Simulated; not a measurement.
ZnO (started from an entry of an open crystallographic database), relaxed with r2SCAN, was run under altered settings. All numbers are computed, without spin polarisation but where a row says otherwise.

```xyz
2
Lattice="0.0000 2.2764 2.2764 2.2764 0.0000 2.2764 2.2764 2.2764 0.0000" Properties=species:S:1:pos:R:3 pbc="T T T"
Zn    0.0000    0.0000    0.0000
O     1.1382    1.1382    1.1382
```

The base run's other keys:
```yaml
kpoints:
  mp_grid: { grid: [4, 4, 4] }
hamiltonian:
  xc: hse06
scf:
  occupations: { method: fixed }
  n_extra_bands: 4
```

It takes 14 iterations with 459 plane waves at 420 eV and 8 k points, and leaves a mean stress of +1.76 GPa. The gap over this mesh is 2.425 eV.

Outcomes, with energy and stress as changes against the base:
```csv
setting,outcome,ΔF (meV/atom),Δ mean stress (GPa),gap on the mesh (eV),iterations
"PBE hybrid, exx coeff 0.35, omega 0.3 1/Å",converged,–,-1.3,2.814,17
"PBE hybrid, exx coeff 0.05, omega 0.5 1/Å",converged,–,+3.6,0.903,12
"PBE hybrid, exx coeff -0.2, omega 0.1 1/Å",refused,–,–,–,–
hamiltonian.dispersion: d3bj,converged,-248,-3.4,2.425,14
scf.max_iter: 5,converged,0.0,0.0,2.426,18
```
A dash marks a value that wasn't obtained or can't be compared. Stress is positive in compression.

- PBE hybrid, exx coeff 0.35, omega 0.3 1/Å. That is 35 % exact exchange, screened with ω = 0.3 1/Å, against HSE06's 25 % screened at 0.208 1/Å. The mean stress moves by -1.3 GPa and the gap on the mesh by +0.388 eV (to 2.814). Totals of different functionals aren't comparable.
- PBE hybrid, exx coeff 0.05, omega 0.5 1/Å. That is 5 % exact exchange, screened with ω = 0.5 1/Å, against HSE06's 25 % screened at 0.208 1/Å. The mean stress moves by +3.6 GPa and the gap on the mesh by -1.522 eV (to 0.903). Totals of different functionals aren't comparable.
- PBE hybrid, exx coeff -0.2, omega 0.1 1/Å. The program doesn't start. Error: invalid value for `hamiltonian.xc.exx.coeff`: must be finite and in (0, 1]; got -0.2
- hamiltonian.dispersion: d3bj. The free energy moves by -248 meV an atom, the mean stress by -3.4 GPa and the gap on the mesh by 0.000 eV (to 2.425). A pairwise correction adds to energy, forces and stress and leaves the bands alone.

Within 1 meV an atom, 0.1 GPa and 0.005 eV of the base stay: scf.max_iter: 5.

The program warns that its thresholds are loose for a hybrid's stress.

The meshes of the hybrids are coarse, so their gaps aren't converged to the digits shown.

Run times: 5 of the runs behind this (inputs of 2 atoms) took 3 to 4 s of wall time each (median 3.6 s), on 4 threads (processor not recorded). For example: HSE06 single point, 3.7 s. Launch command: `dft run input.yaml --threads 4 --pin off --max-ram 3686MiB --backend cpu --events-out ev --progress --plain --runs-dir out`. The program was a development build.
